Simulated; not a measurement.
## CdPS₃: input and output

Input file of the program:

```yaml
crystal:
  lattice:
    - [3.136723, 5.432962, 0.0]
    - [-3.136723, 5.432962, 0.0]
    - [-3.136723, 1.810984, 6.548283]
  atoms:
    - { symbol: Cd, position: [0.3291, 0.3418, 0.9873] }
    - { symbol: Cd, position: [0.67128, 0.65744, 0.01394] }
    - { symbol: P, position: [0.0567, 0.8866, 0.17] }
    - { symbol: P, position: [0.9424, 0.1152, 0.8271] }
    - { symbol: S, position: [0.7651, 0.1362, 0.2603] }
    - { symbol: S, position: [0.0987, 0.5048, 0.2603] }
    - { symbol: S, position: [0.3965, 0.8384, 0.2603] }
    - { symbol: S, position: [0.2303, 0.8648, 0.7413] }
    - { symbol: S, position: [0.9049, 0.489, 0.7413] }
    - { symbol: S, position: [0.6061, 0.1636, 0.7413] }
  symmetry: { tolerance: 0.0003 }
kpoints:
  mp_grid: { grid: [4, 4, 4], shift: [0, 0, 0] }
  band_path:
    path:
      - [0.0, 0.0, 0.0]
      - [0.0, 0.0, 0.5]
      - [0.28234338, -0.28234338, 0.21765662]
      - [0.28234341, -0.43531332, -0.21765664]
      - [0.49999998, -7.0e-08, -2.0e-07]
      - [0.0, 0.0, 0.0]
      - [0.35882836, -0.35882836, -0.35882836]
      - [0.2823434, -0.35882835, -1.0e-08]
      - [7.0e-08, -0.49999998, 1.4e-07]
      - [0.0, 0.0, 0.0]
    npoints: 1
magnetization:
  spin_polarized: false
scf:
  occupations: { method: fermi_dirac }
hamiltonian:
  pseudopotentials: { kind: paw }
  xc: hse06
basis:
  ecutwfc: 420
  fft_grid_basis: typed
output:
  forces: true
  stress: true
  eigenvalues: true
  populations: true
  elf: true
  write_potential: true
  volumetric_format: npy
  dos:
    e_range: [-12, 8]
    de: 0.05
    projected: { site_lists: { Cd: [Cd], P: [P], S: [S] } }
```

Run as

```sh
dft run input.yaml --threads 2 --pin off --max-ram 5632MiB --backend cpu --events-out ev --progress --plain --runs-dir out
```

Output (shortened):

```
SCF iter   1: F=—  Δρ=1.19e-3  dr2=1.87e-3
SCF iter   2: F=—  Δρ=5.20e-4  dr2=4.77e-4  defer=7
SCF iter   3: F=-23436.6868 eV  Δρ=2.89e-4  dr2=2.93e-4  defer=3
SCF iter   1: F=—  Δρ=5.92e-3  dr2=9.22e-2
SCF iter   2: F=—  Δρ=2.65e-3  dr2=3.64e-2
SCF iter   3: F=—  Δρ=1.48e-3  dr2=7.19e-3
SCF iter   4: F=—  Δρ=1.32e-3  dr2=2.80e-3
SCF iter   5: F=—  Δρ=3.83e-4  dr2=2.82e-4
SCF iter   6: F=—  Δρ=1.83e-4  dr2=7.43e-5
SCF iter   7: F=-23448.4963 eV  Δρ=2.94e-5  dr2=6.45e-6
hybrid outer 1: dexx = +3.541e-2 eV, tail = 6.67e-5 eV
SCF iter   1: F=—  Δρ=4.06e-5  dr2=2.62e-6
SCF iter   2: F=—  Δρ=1.57e-5  dr2=2.88e-7
SCF iter   3: F=—  Δρ=6.07e-6  dr2=8.66e-8  defer=4
SCF iter   4: F=—  Δρ=1.60e-6  dr2=2.07e-8
SCF iter   5: F=-23448.4962 eV  Δρ=3.65e-7  dr2=1.74e-9
hybrid outer 2: dexx = +7.057e-7 eV, tail = 4.84e-8 eV, Δε = 2.37e-3 eV (about 7.45e-5 eV left of the loop's levels), ΔF = 4.83e-3 eV/Å (tail 7.40e-4)
Free energy (F): -23448.4962 eV
Frozen-core exchange: fock
Harris-Foulkes:  -23448.4962 eV  (|F-HF|=2.62e-10)
Internal energy: -23448.4962 eV  (E = F + TS)
E sigma→0 (E₀):  -23448.4962 eV
Entropy (-TS):    0.0000 eV (-0.000 meV/atom)
Fermi energy:    6.7252 eV
--- Per-component energies (eV) ---
  E_band       = -1252.2349
  E_kinetic    = 1792.2792
  E_local      = -10513.2705  (includes V_loc(G=0)·N_el)
  E_nonlocal   = 306.3338
  E_hartree    = 4778.0396
  E_xc         = -849.3168
  E_vxc        = -869.9602  (∫ρ·V_xc dr)
  E_exx        = -260.7300  (= α·E_x^exact, valence–valence)
  E_paw        = -12870.0275  (= ΣΔE_a)
  E_vpaw       = -1002.2380  (= ΣTr[D̂ρ^β])
  E_aug_tail   = 0.0000  (compensation charges beyond the density's cutoff)
  E_ewald      = -5829.8888
  E_core_change = -1.9154  (= ΣΔE_core)
  E_smearing   =  0.0000  (= −TS)
--- Stress (GPa, compression-positive) ---
       -1.8858       0.0000       0.0000
        0.0000      -1.8858       0.0000
        0.0000       0.0000      -0.3698
  P = ⅓ Tr σ = -1.3805 GPa (-13.805 kbar)
--- Löwdin populations: 10 sites ---
  site symbol       q [e]
     0     Cd     18.6905
     1     Cd     18.6929
     2      P      4.2293
     3      P      4.1949
     4      S      6.5256
     5      S      6.5256
     6      S      6.5256
     7      S      6.5233
     8      S      6.5233
     9      S      6.5233
  spilling = 0.0122 (of n_electrons = 86.0000)
```

Total energies depend on the potentials used, so only differences within one code and one set of settings carry meaning.

Origin: a database entry at a rescaled volume. Caveats: the exchange threshold is loose for a stress; the SCF threshold is loose for a stress.

It took 7.1 min on 2 threads of AMD EPYC 9R45 96-Core Processor (Zen 5), with other jobs on the host, peak memory 4.8 GiB, starting from the program's own first density.
